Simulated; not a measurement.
# What a change of settings does: TiRu

First run: DFT, LDA, PAW with the program's default frozen-core files, scalar-relativistic.

Command: `dft run input.yaml --threads 1 --pin off --max-ram 2048MiB --backend cpu --events-out ev --progress --plain --runs-dir out` It took 8.7 s on 1 thread of Intel(R) Xeon(R) Platinum 8488C (Sapphire Rapids) (shared host), peak memory 0.39 GiB.

```yaml
crystal:
  lattice:
    - [3.067, 0.0, 0.0]
    - [0.0, 3.067, 0.0]
    - [0.0, 0.0, 3.067]
  atoms:
    - { symbol: Ti, position: [0.5, 0.5, 0.5] }
    - { symbol: Ru, position: [0.0, 0.0, 0.0] }
kpoints:
  mp_grid: { grid: [13, 13, 13] }
scf:
  occupations: { method: fermi_dirac, width: 0.05 }
hamiltonian:
  xc: lda
  pseudopotentials: { kind: paw }
output:
  forces: true
  stress: true
  write_density: true
  write_potential: true
  elf: true
  volumetric_format: npy
relax:
  f_tol: 0.005
  max_steps: 50
  cell: {}
```

The cell is entry 1527977 of the Crystallography Open Database, unrelaxed.

This run: cell and atoms relaxed.

It converges in 30 SCF iterations over all geometries at a pressure of -0.02 GPa, ending at 13.78 Å³/atom, cutoff 420 eV.

The input is then changed:

```diff
   occupations: { method: fermi_dirac, width: 0.05 }
+  max_iter: 50
 hamiltonian:
   stress: true
-  write_density: true
-  write_potential: true
-  elf: true
-  volumetric_format: npy
 relax:
   cell: {}
+magnetization:
+  spin_polarized: true
+  initial_magnetization: 40
```

Q: Does this change harm the result?

A: Not here: the run converges in 48 SCF iterations over all geometries at a pressure of -0.02 GPa, cell moment 0.00 μB, ending at 13.78 Å³/atom, cutoff 420 eV, and its energy lies within 1 meV/atom of the first run's.
